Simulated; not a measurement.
# Two states of Gd2SeO2

```
Se O Gd
1.0
     3.82141    0.00000    0.00000
    -1.91071    3.30944    0.00000
     0.00000    0.00000    6.76271
Se O Gd
1 2 2
Direct
  0.00000 0.00000 0.00000
  0.33330 0.66670 0.62000
  0.66670 0.33330 0.38000
  0.33330 0.66670 0.29000
  0.66670 0.33330 0.71000
```

The numbers come from plane-wave PAW DFT: PBE, with U_eff = 6.85 eV on Gd f (atomic projectors), 420 eV, 5×5×3 (shifted by 0, 0, 0.5 steps) k points, fermi-dirac occupations (width 0.1 eV). Nothing was relaxed.

State A: Gd4 up, Gd5 up (collinear spin). State B: Gd4 up, Gd5 down (collinear spin).

Problem. Compare the two self-consistent states.

Solution. State B is lower by 1.2 meV an atom at zero smearing.

```
state  free energy (meV/atom)  largest moment in a small sphere (μB)  net moment (μB/cell)  gap on mesh (eV)  pressure (GPa)  largest force (eV/Å)
    A                     1.2                                   6.83                 14.00              2.27            10.6                  0.61
    B                     0.0                                   6.83                  0.00              2.53            10.6                  0.61
```

Origin: a database entry at a rescaled volume. Caveats: atoms or cell far from equilibrium; the mesh misses a band edge that the path finds; an odd or shifted mesh can miss the band edges, so this level's true gap may be smaller.

Of two timed runs behind this (inputs of 5 atoms), the shorter needed 35 s of wall time and the longer 53 s, on one thread (processor not recorded). The program was a development build.
